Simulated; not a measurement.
Set up this calculation, as the native input.

| Item | Value |
| --- | --- |
| Task | relaxation of cell and atoms |
| Functional | PBE |
| Dispersion | D4 |
| Potentials or basis | built-in PAW |
| Cutoff | 420 eV (not typed: the program's choice for these potentials) |
| k mesh | 8 × 8 × 8 |
| Occupations | fermi-dirac, width 0.05 eV |
| Spin | collinear spin, ferromagnetic start |
| Starting moments | [1.0, 0.0, 0.0, 0.0] μB |

Crystal: NaYbSe2.

```
CELL_PARAMETERS angstrom
2.02840 1.17110 6.92400
-2.02840 1.17110 6.92400
0.00000 -2.34219 6.92400
ATOMIC_POSITIONS crystal
Yb 0.50000 0.50000 0.50000
Se 0.75762 0.75762 0.75762
Se 0.24238 0.24238 0.24238
Na 0.00000 0.00000 0.00000
```

One way to write it, as run:

input.yaml

```yaml
crystal:
  lattice:
    - [2.0284, 1.171097286, 6.924]
    - [-2.0284, 1.171097286, 6.924]
    - [0.0, -2.342194572, 6.924]
  atoms:
    - { symbol: Yb, position: [0.5, 0.5, 0.5], spin: 1.0 }
    - { symbol: Se, position: [0.75762, 0.75762, 0.75762] }
    - { symbol: Se, position: [0.24238, 0.24238, 0.24238] }
    - { symbol: Na, position: [0.0, 0.0, 0.0] }
hamiltonian:
  xc: pbe
  pseudopotentials: { kind: paw }
  dispersion: d4
magnetization:
  spin_polarized: true
kpoints:
  mp_grid: { grid: [8, 8, 8] }
scf:
  occupations: { method: fermi_dirac, width: 0.05 }
output:
  forces: true
  stress: true
relax:
  f_tol: 0.01
  max_steps: 40
  cell: { stress_tol: 0.05 }
```

Potentials or basis: built-in PAW.

Launch:

```console
$ dft run input.yaml --threads 2 --pin off --max-ram 5632MiB --backend cpu --events-out ev --progress --plain --runs-dir out
```

It gave:

The energy gained by relaxing is 2.5 meV/atom, the ionic steps are 5 and the pressure after relaxing is 0.0 GPa. The net moment is 0.57 μB per cell and the absolute moment is 0.57 μB per cell. The site moments are Yb +0.42; Se +0.05; Na +0.00 μB.

Caveat: the plane-wave basis is chosen anew once the cell has moved, so the energies of steps on either side of that aren't comparable.

Wall time 110 s on 2 threads of Intel(R) Xeon(R) Platinum 8175M CPU @ 2.50GHz (Skylake/Cascade Lake), on a shared host, peak memory 0.74 GiB.
